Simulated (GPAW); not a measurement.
LaSe:

```
CELL_PARAMETERS angstrom
3.71358 0.00000 0.00000
0.00000 3.71358 0.00000
0.00000 0.00000 3.71358
ATOMIC_POSITIONS crystal
La 0.00000 0.00000 0.00000
Se 0.50000 0.50000 0.50000
```

The cell comes from a database or a generator and needn't be the stable form of this composition.

| Item | Value |
| --- | --- |
| Program | GPAW 26.7.0 |
| Task | single point |
| Functional | PBE |
| Potentials or basis | GPAW PAW data sets (gpaw-data 1.2.1) |
| Cutoff | 800 eV |
| Basis | pw |
| k mesh | 7 × 7 × 7 |
| Occupations | fermi-dirac, width 0.05 eV |
| Spin | no spin polarisation |

On this cell: pressure 0.1 GPa; largest force zero by symmetry; band gap on the k mesh none (metal or under the smearing width).

The same run follows on a disturbed copy (atoms moved at random, drawn with an rms of 0.05 Å):

```
CELL_PARAMETERS angstrom
3.71358 0.00000 0.00000
0.00000 3.71358 0.00000
0.00000 0.00000 3.71358
ATOMIC_POSITIONS crystal
La 0.99878 0.99687 0.00409
Se 0.50200 0.48988 0.50582
```

Q: What changes?

A: The energy (extrapolated to zero smearing) moves by +0.6 meV/atom; pressure 0.1 GPa; largest force 0.087 eV/Å; band gap on the k mesh none (metal or under the smearing width).

Forces on the atoms (eV/Å):
```
La   0.035 -0.077  0.019
Se  -0.035  0.077 -0.019
```

Caveats: one-centre terms of the f shell are cut off.

Cost: of two timed runs behind this (PBE single point; inputs of 2 atoms), the shorter took 18 s of wall time and the longer 2 min, on one thread of Arm Neoverse V1. The hosts were shared with other jobs, which can slow a run.
